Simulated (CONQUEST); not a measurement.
# SnPd under changes of volume

One of the cells (19.551 Å³/atom); the others are scaled copies at fixed shape and fractional positions:

```
Sn Pd
1.0
     4.00620    0.00000    0.00000
     0.00000    6.00460    0.00000
     0.00000    0.00000    6.50183
Sn Pd
4 4
Direct
  0.25000 0.69278 0.90669
  0.75000 0.30722 0.09331
  0.25000 0.19278 0.59331
  0.75000 0.80722 0.40669
  0.25000 0.50878 0.30618
  0.75000 0.49122 0.69382
  0.25000 0.00878 0.19382
  0.75000 0.99122 0.80618
```

The cell is a database's computed one.

```yaml
Program: CONQUEST 1.3
Functional: PBE
Potentials_or_basis: PseudoDojo NC PBE, DZP, grid of 40 × 60 × 64 points
k_mesh: 5 × 3 × 3
Occupations: fermi-dirac, width 0.05 eV
Spin: no spin polarisation
```

```csv
volume (Å³/atom),energy over the lowest point (meV/atom),pressure (GPa),largest force (eV/Å)
18.378,?,?,?
18.769,53.53,11.2,0.231
19.160,29.91,8.1,0.182
19.551,13.74,5.3,0.140
19.942,4.07,2.8,0.098
20.333,0.00,0.6,0.066
20.724,1.06,-1.4,0.101
```

Question: What does the run at 18.378 Å³/atom give?

Answer: Energy over the lowest point 84.93 meV/atom; pressure 14.6 GPa; largest force 0.292 eV/Å.

Worked out: A Birch-Murnaghan fit of order 3 (a polynomial in V^(-2/3)) to the other rows has its minimum at 20.44 Å³/atom with B0 = V·E''(V) = 103 GPa and B' = 5.9 at fixed shape and positions, which overstates the stiffness. It gives 85.54 meV/atom at 18.378 Å³/atom, against the run's 84.93, and -dE/dV = 15.0 GPa, against 14.6.

Energies are extrapolated to zero smearing.

Caveats: the basis of atomic orbitals isn't converged, which shifts pressures, moduli and gaps.

Timing: 7 timed runs behind this (PBE equation of state) took 51 to 61 s of wall time each (median 56 s), on one thread of AMD EPYC 9R45 (Zen 5). Launch command: `OMP_NUM_THREADS=1 Conquest`. The hosts were shared with other jobs, which can slow a run.
